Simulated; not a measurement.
Clean, relaxed (110) surface of SnS, space group Fm-3m (No. 225) (top face towards +c; atoms held fixed, by place in the list: 1, 2, 3, 4):

```yaml
crystal:
  lattice:
    - [4.05837, 0.00000, 0.00000]
    - [0.00000, 5.73941, 0.00000]
    - [0.00000, 0.00000, 23.08756]
  atoms:
    - { symbol: Sn, position: [0.50000, 0.00000, 0.36816] }
    - { symbol: S, position: [0.50000, 0.50000, 0.36816] }
    - { symbol: Sn, position: [0.00000, 0.50000, 0.45605] }
    - { symbol: S, position: [0.00000, 0.00000, 0.45605] }
    - { symbol: Sn, position: [0.50000, 0.00000, 0.55635] }
    - { symbol: S, position: [0.50000, 0.50000, 0.56401] }
    - { symbol: Sn, position: [0.00000, 0.50000, 0.63858] }
    - { symbol: S, position: [0.00000, 0.00000, 0.63057] }
```

These are results of DFT PBEsol, scalar-relativistic, plane waves, PAW, not measurements. Settings: cutoff 420 eV, Γ-centred mesh 7×5×1 on the computed 8-atom cell, Gaussian smearing of 0.05 eV; no spin polarisation. The cell repeats along c with a dipole correction in the vacuum.

With the adsorbate the run is spin-polarised, so any moments that the slab's own atoms take up count into E_ads.

Cl (atom) is adsorbed on the top face, one adsorbate per 23.3 Å², and relaxed from 3 starting sites (fractions of a and b). The adsorption energy is E(slab + adsorbate) − E(slab) − E(free adsorbate, spin-polarised where open-shell). Heights count from the highest slab atom after relaxation. Δp counts per cell along +c. Bonded neighbours lie within 1.25 times the sum of covalent radii (1.35 for H) and, on that scale, within 12 % of the closest. With the adsorbate the cell is lengthened along c to keep the vacuum.

```tsv
start	ends at	E_ads (eV)	height (Å)	shortest contact	Δp (e·Å)
top (Sn) at (0.00, 0.50)	(0.00, 0.50), 1 bonded neighbour (Sn)	-2.43	2.37	Cl–Sn 2.37 Å	-0.256
hollow (S-Sn) at (0.50, 0.25)	(0.50, 0.50), 2 bonded neighbours (Sn)	-3.03	1.70	Cl–Sn 2.65 Å	-0.170
bridge (Sn-S) at (0.00, 0.25)	(0.00, 0.49), 1 bonded neighbour (Sn)	-2.43	2.37	Cl–Sn 2.37 Å	-0.257
```

Among the sites tried, the lowest end comes from the hollow (S-Sn) at (0.50, 0.25) start; other sites may lie lower.

Each end is the local minimum or symmetric point that its start leads to. The slab is only 6.1 Å thick, so the energies aren't converged with thickness.

The reference crystal is the rock-salt form of SnS, which isn't its usual structure.

Wall times, where recorded: PBEsol cell relaxation (2 atoms), 6 s on one thread; PBEsol single point, 7.1 min on one thread; PBEsol relaxation (4 runs, 8 to 9 atoms), 38 s to 17 min each on 2 threads. They ran on AMD EPYC 9R45 (Zen 5) or Arm Neoverse V2 (where recorded). Launch command of the longest: `dft run input.yaml --threads 2 --pin off --max-ram 5120MiB --backend cpu --events-out ev --progress --plain --runs-dir out`. Each time covers all that its run computed. Some hosts were shared with other jobs. The program was a development build.
